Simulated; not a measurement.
## Strain response of ZrS₃

These are results of DFT PBEsol, scalar-relativistic, plane waves, PAW, not measurements. (420 eV cutoff, 6×8×4 k-mesh, Gaussian smearing of 0.02 eV, no spin polarisation)

Reference structure (relaxed):

```
CELL_PARAMETERS angstrom
5.08012 0.00000 0.00000
0.00000 3.60162 0.00000
-1.12304 0.00000 9.02075
ATOMIC_POSITIONS crystal
Zr 0.28368 0.75000 0.65246
Zr 0.71632 0.25000 0.34754
S 0.88257 0.75000 0.17524
S 0.11743 0.25000 0.82476
S 0.23791 0.25000 0.44546
S 0.76209 0.75000 0.55454
S 0.52672 0.25000 0.82458
S 0.47328 0.75000 0.17542
```

Deformation: biaxial strain in the a-b plane, with the length and tilt of c and the atoms relaxed, all within the symmetry that the strain leaves. Energies are extrapolated to zero smearing. Gaps are Kohn–Sham gaps over the whole zone.

| strain (%) | ΔE (meV/atom) | a (Å) | b (Å) | c (Å) | gap (eV) |
| --- | --- | --- | --- | --- | --- |
| -2.0 | 7.7 | 4.979 | 3.530 | 9.183 | 0.62 |
| -1.0 | 1.9 | 5.029 | 3.566 | 9.136 | 0.78 |
| +0.0 | 0.0 | 5.080 | 3.602 | 9.090 | 0.92 |
| +1.0 | 1.8 | 5.131 | 3.638 | 9.044 | 1.06 |
| +2.0 | 7.0 | 5.182 | 3.674 | 8.995 | 1.15 |

Question: What stiffness (1/V) d²E/dε² at zero strain does a cubic fit over all points give?

Answer: A cubic fit gives (1/V) d²E/dε² = 286 GPa at zero strain (twice the biaxial modulus).

Question: How does the free axis c answer a small strain?

Answer: Between the innermost points its strain is -0.51 times the applied one.

Question: How fast does the gap move with strain on either side?

Answer: 147 meV per percent on the compressed side and 138 meV per percent on the stretched side; it is indirect at -1.0 %, indirect at zero and indirect at +1.0 %.

Cost: 10 of the runs behind this (inputs of 8 atoms) took 12 to 41 s of wall time each (median 25 s), on 2 threads of Arm Neoverse V2 or Intel Xeon 6975P-C (Granite Rapids). Among them: PBEsol single point, 12 s; PBEsol cell relaxation (4 runs), 30 to 41 s each. Launch command: `dft run input.yaml --threads 2 --pin off --max-ram 5120MiB --backend cpu --events-out ev --progress --plain --runs-dir out`. Each time covers all that its run computed. The hosts were shared with other jobs. The program was a development build.
